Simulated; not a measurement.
Write the native input for the program that does the following.

```yaml
Task: relaxation of cell and atoms
Functional: PBEsol
Dispersion: D3(BJ)-ATM
Potentials_or_basis: built-in PAW
Cutoff: "420 eV (not typed: the program's choice for these potentials)"
k_mesh: 8 × 8 × 8
Occupations: fermi-dirac, width 0.05 eV
Spin: no spin polarisation
```

The system is TiPd.

```
CELL_PARAMETERS angstrom
3.18000 0.00000 0.00000
0.00000 3.18000 0.00000
0.00000 0.00000 3.18000
ATOMIC_POSITIONS crystal
Pd 0.00000 0.00000 0.00000
Ti 0.50000 0.50000 0.50000
```

The input as run:

input.yaml

```yaml
crystal:
  lattice:
    - [3.18, 0.0, 0.0]
    - [0.0, 3.18, 0.0]
    - [0.0, 0.0, 3.18]
  atoms:
    - { symbol: Pd, position: [0.0, 0.0, 0.0] }
    - { symbol: Ti, position: [0.5, 0.5, 0.5] }
hamiltonian:
  xc: pbesol
  pseudopotentials: { kind: paw }
  dispersion: d3bjatm
kpoints:
  mp_grid: { grid: [8, 8, 8] }
scf:
  occupations: { method: fermi_dirac, width: 0.05 }
output:
  forces: true
  stress: true
  eigenvalues: true
relax:
  f_tol: 0.01
  max_steps: 40
  cell: { stress_tol: 0.05 }
```

Potentials or basis: built-in PAW.

The run is started by

```bash
$ dft run input.yaml --threads 2 --pin off --max-ram 5632MiB --backend cpu --events-out ev --progress --plain --runs-dir out
```

It gave:

* Relaxed volume: 14.95 Å³/atom
* Relaxed cell: a = 3.104 Å, b = 3.104 Å, c = 3.104 Å, α = 90.00°, β = 90.00°, γ = 90.00°
* Space group after relaxing (to 0.05 Å): Pm-3m (No. 221)
* Energy gained by relaxing: 43.0 meV/atom
* Ionic steps: 5
* Pressure after relaxing: 0.0 GPa
* Band gap on the k mesh: none (metal or under the smearing width)

Caveat: the plane-wave basis is chosen anew once the cell has moved, so the energies of steps on either side of that aren't comparable; pairwise dispersion overbinds metals, which lowers pressure and volume; the PAW data sets come from PBE, with cores solved anew for the run's functional, which leaves a small shift of forces and pressure.

It took 4.7 s on 2 threads of Arm Neoverse V2, on a shared host, peak memory 0.31 GiB.
